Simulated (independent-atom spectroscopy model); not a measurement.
**Simulated characterisation of LaCoO₃**

Density 7.324 g/cm³ (from a cell in the Crystallography Open Database); formula mass 246 g/mol; mass fractions La 56.5 %, Co 24.0 %, O 19.5 %.

**Electron mean free paths.** Computed with TPP-2M (inelastic) and free-atom Dirac partial waves (elastic, transport); the effective attenuation length for overlayers is L = λ(1 − 0.738 ω) with albedo ω = λ/(λ + λ_tr). The TPP-2M gap parameter is set to 0, which shortens the paths if the solid is an insulator. Both formulas are extrapolated above 2 keV.

TPP-2M valence count per formula unit: 36; free-electron plasmon energy 29.8 eV.

```
energy (eV)  inelastic λ (nm)  elastic (nm)  transport (nm)  albedo  attenuation length (nm)
        100             0.466         0.221           0.609   0.433                    0.317
        300             0.742         0.390            1.33   0.357                    0.547
       1000              1.69         0.751            4.91   0.256                     1.37
       1480              2.28         0.949            8.12   0.219                     1.91
       2160              3.06          1.20            13.6   0.184                     2.65
       3000              3.99          1.48            21.5   0.156                     3.53
       8000              8.96          2.86            93.0   0.088                     8.38
      10000              10.8          3.33             131   0.077                     10.2
```

**Electron-excited X-ray lines.** Line intensities are computed for a thin foil, without absorption or detector efficiency. Only a fixed set of main lines is modelled (Kα, Kβ; from Sc Lℓ, Lη, Lα, Lβ1-4,6,15, Lγ1-3; from Gd Mα and Mβ, which are rough), and Siegbahn partners within 80 eV are merged at their weighted mean. Lines under 0.5 % are left out.

Conditions: 120 keV beam, spectrum up to 40 keV.

Peaks as energy (keV) (assignment, relative intensity): 0.525 (O Kα1,2, 100.0), 0.678 (Co Lℓ, 4.7), 0.693 (Co Lη, 1.2), 0.776 (Co Lα1,2, 53.5), 0.791 (Co Lβ1, 15.3), 0.866 (Co Lβ3,4, 3.0), 4.121 (La Lℓ, 2.2), 4.529 (La Lη, 0.69), 4.649 (La Lα1,2, 56.2), 5.042 (La Lβ1, 24.8), 5.062 (La Lβ4, 3.8), 5.143 (La Lβ3, 5.8), 5.384 (La Lβ2,15, 9.2), 5.792 (La Lγ1, 4.1), 6.069 (La Lγ2,3, 2.2), 6.925 (Co Kα1,2, 59.0), 7.649 (Co Kβ1,3, 8.0), 33.034 (La Kα2, 2.8), 33.442 (La Kα1, 5.1), 37.720 (La Kβ3, 0.51), 37.801 (La Kβ1, 1.0).

**X-ray optical constants.** With n = 1 − δ + iβ, δ and β are computed by summing Henke factors over the formula unit; they are rough near edges. The attenuation length counts photoabsorption alone, and no critical angle is given where β exceeds 0.3 δ.

```
hν (eV)          δ          β  attenuation length (μm)  critical angle (°)
   57.9  9.796e-02  7.090e-02                   0.0240                   –
   85.4  5.135e-02  3.317e-02                   0.0348                   –
    133  5.379e-02  3.783e-02                   0.0196                   –
    610  1.944e-03  7.367e-04                    0.220                   –
 2293.2  2.424e-04  4.544e-05                    0.947                1.26
 6403.8  3.018e-05  4.443e-06                     3.47               0.445
 8047.8  1.995e-05  2.565e-06                     4.78               0.362
12398.4  8.729e-06  5.284e-07                     15.1               0.239
17479.3  4.384e-06  1.457e-07                     38.7               0.170
```

The total electron density is 1.94 per Å³.
